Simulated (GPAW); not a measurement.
Wanted: an ASE script for a GPAW 26.7.0 run.

```yaml
Task: single point
Functional: PBE
Potentials_or_basis: GPAW PAW data sets (gpaw-data 1.2.1)
Cutoff: 800 eV
Basis: pw
k_mesh: 8 × 8 × 5
Occupations: fermi-dirac, width 0.05 eV
Spin: no spin polarisation
Maxiter: 150
```

The system is Bi2O3.

```
CELL_PARAMETERS angstrom
3.85352 0.00000 0.00000
-1.92676 3.33725 0.00000
0.00000 0.00000 5.92726
ATOMIC_POSITIONS crystal
Bi 0.33333 0.66667 0.24352
Bi 0.66667 0.33333 0.75648
O 0.00000 0.00000 0.00000
O 0.33333 0.66667 0.63152
O 0.66667 0.33333 0.36848
```

Measurements of this composition are mostly on another form, of space group No. 14.

These files were run (other wordings do the same):

run.py

```python
from ase import Atoms
from ase.dft.bandgap import bandgap
from ase.io import write
from ase.units import Bohr, GPa
from gpaw import GPAW, PW
from gpaw.elf import elf_from_dft_calculation

atoms = Atoms(['Bi', 'Bi', 'O', 'O', 'O'],
              cell=[[3.8535231672, 0.0, 0.0],
                    [-1.9267615836, 3.3372489569, 0.0],
                    [0.0, 0.0, 5.9272598622]],
              scaled_positions=[[0.3333333333, 0.6666666667, 0.24351765],
                                [0.6666666667, 0.3333333333, 0.75648235],
                                [0.0, 0.0, 0.0],
                                [0.3333333333, 0.6666666667, 0.63151871],
                                [0.6666666667, 0.3333333333, 0.36848129]],
              pbc=True)

calc = GPAW(mode=PW(800),
            xc='PBE',
            kpts={'size': (8, 8, 5), 'gamma': True},
            occupations={'name': 'fermi-dirac', 'width': 0.05},
            nbands=39,
            convergence={'density': 1e-05, 'energy': 1e-05},
            maxiter=150,
            txt='gpaw.txt')
atoms.calc = calc
energy = atoms.get_potential_energy()
forces = atoms.get_forces()
stress = atoms.get_stress()
calc.write('gs.gpw')
write('result.traj', atoms)
print(f'Energy: {energy:.6f} eV')
print('Forces (eV/A):')
print(forces.round(4))
print('Stress (GPa):', (stress / GPa).round(3))
print('Fermi level:', round(calc.get_fermi_level(), 4), 'eV')
print(f'Gap: {bandgap(calc)[0]:.4f} eV, direct: {bandgap(calc, direct=True)[0]:.4f} eV')

# fields on the real-space grid
write('density.cube', atoms, data=calc.get_pseudo_density() * Bohr**3)
write('potential.cube', atoms, data=calc.get_electrostatic_potential())
write('elf.cube', atoms, data=elf_from_dft_calculation(calc).data)
```

Potentials or basis: GPAW PAW data sets (gpaw-data 1.2.1), pw.

Command:

```bash
$ OMP_NUM_THREADS=1 python run.py
```

Results of the run:

```json
{"Pressure": "4.3 GPa", "Largest force": "0.168 eV/Å", "Band gap on the k mesh": "1.28 eV, indirect (least direct gap 1.70 eV)"}
```

Caveat: spin-orbit coupling is left out, which as a rule narrows the gap of such compounds by several tenths of an eV; an odd mesh through Γ misses points on the zone boundary, where band edges often lie.

Wall time 2.3 min on 1 thread of Arm Neoverse V1 (shared host), peak memory 0.31 GiB.
